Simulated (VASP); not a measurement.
# Relaxation of the cell: assorted systems

PBE, VASP 6.6.1. Relaxation passes: 2. Cutoff, mesh and other numerical settings are chosen for each system.

| System | Space group | k mesh | Volume (Å³) |
|---|---|---|---|
| AlNi | Pm-3m | 11 × 11 × 11 | 23.942 |
| ZrSe₂ | P-3m1 | 7 × 7 × 4 | 83.958 |
| Bi₂Se₃ | R-3m | 6 × 6 × 6 | 155.360 |
| CsSnBr₃ | Pm-3m | 4 × 4 × 4 | 206.118 |
| Nb₃Sn | Pm-3n | 6 × 6 × 6 | 149.549 |
| Te | P3_121 | 6 × 6 × 4 | 105.442 |
| CsI | Pm-3m | 5 × 5 × 5 | 101.582 |
| FePt | P4/mmm | 12 × 12 × 9 | 27.752 |

Limits: Where layers or molecules are held by dispersion, a functional without it leaves their spacing and the volume unphysical.

## Input for ZrSe₂ (P-3m1)

INCAR.step1:
```
GGA = PE
ISMEAR = 0
SIGMA = 0.03
LWAVE = F
LCHARG = F
NSW = 60
PREC = Accurate
LASPH = T
LREAL = F
ALGO = Normal
EDIFF = 1E-7
NELM = 120
GGA_COMPAT = F
IBRION = 2
ISIF = 3
EDIFFG = -0.005
NELMIN = 4
ENCUT = 610
EFERMI = MIDGAP
```

INCAR.step3, as INCAR.step1 but for:
```
- NSW = 60
- IBRION = 2
- ISIF = 3
- EDIFFG = -0.005
- NELMIN = 4
+ ISIF = 2
```

KPOINTS:
```
k-points
0
Gamma
  7 7 4
```

POSCAR.step1:
```
ZrSe2
1.0
    3.7980000000      0.0000000000      0.0000000000
   -1.8990000000      3.2891644836      0.0000000000
    0.0000000000      0.0000000000      6.1920000000
Zr Se
1 2
Direct
    0.0000000000      0.0000000000      0.0000000000
    0.6666666667      0.3333333333      0.7500000000
    0.3333333333      0.6666666667      0.2500000000
```

Commands (each step's output is kept before the next begins):
```
cat potpaw_PBE.64/Zr_sv_GW/POTCAR potpaw_PBE.64/Se_GW/POTCAR > POTCAR
cp INCAR.step1 INCAR
cp POSCAR.step1 POSCAR
mpirun -np 1 vasp_std > vasp.out
cp CONTCAR POSCAR
mpirun -np 1 vasp_std > vasp.out
cp CONTCAR POSCAR
cp INCAR.step3 INCAR
mpirun -np 1 vasp_std > vasp.out
```

Cost: 8 timed runs behind this (PBE cell relaxation; inputs of 2 to 8 atoms) took 1.7 min to 1.7 h of wall time each (median 4.7 min), on 1 to 8 MPI ranks of various AMD EPYC and Intel Xeon processors. The hosts were shared with other jobs.
